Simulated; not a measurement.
**BaGe2 under strain**

The calculation used DFT PBEsol, scalar-relativistic, plane waves, PAW. (420 eV cutoff, 8×8×4 k-mesh, Gaussian smearing of 0.10 eV, no spin polarisation)

The relaxed crystal:

```xyz
12
Lattice="4.7180 0.0000 0.0000 0.0000 4.7180 0.0000 0.0000 0.0000 14.6102" Properties=species:S:1:pos:R:3 pbc="T T T"
Ba    0.0000    0.0000    0.0000
Ba    0.0000    2.3590    3.6525
Ba    2.3590    2.3590    7.3051
Ba    2.3590    0.0000   10.9576
Ge    0.0000    0.0000    6.0805
Ge    2.3590    0.0000    2.4280
Ge    2.3590    0.0000    4.8771
Ge    2.3590    2.3590    1.2246
Ge    2.3590    2.3590   13.3856
Ge    0.0000    2.3590    9.7330
Ge    0.0000    2.3590   12.1822
Ge    0.0000    0.0000    8.5297
```

Deformation: biaxial strain in the a-b plane, with the length and tilt of c and the atoms relaxed, all within the symmetry that the strain leaves. Energies are extrapolated to zero smearing.

```tsv
strain (%)	ΔE (meV/atom)	a (Å)	b (Å)	c (Å)
-3.0	13.3	4.576	4.576	14.898
-2.0	5.9	4.624	4.624	14.791
-1.0	1.5	4.671	4.671	14.693
+0.0	0.0	4.718	4.718	14.610
+1.0	1.3	4.765	4.765	14.526
+2.0	5.1	4.812	4.812	14.451
+3.0	11.7	4.860	4.860	14.381
```

Problem. What stiffness (1/V) d²E/dε² at zero strain does a cubic fit over all points give?

Solution. A cubic fit gives (1/V) d²E/dε² = 164 GPa at zero strain (twice the biaxial modulus).

Problem. How does the free axis c answer a small strain?

Solution. Between the innermost points its strain is -0.57 times the applied one.

Wall time of the runs with 12 atoms in the input, where recorded: PBEsol single point, 92 s on one thread of Arm Neoverse V2; PBEsol cell relaxation (6 runs), 92 s to 1.7 min each on one thread of AMD EPYC 9R45 (Zen 5). Launch command: `dft run input.yaml --threads 1 --pin off --max-ram 2560MiB --backend cpu --events-out ev --progress --plain --runs-dir out`. This isn't a like-for-like benchmark. The hosts were shared, and the program was a development build.
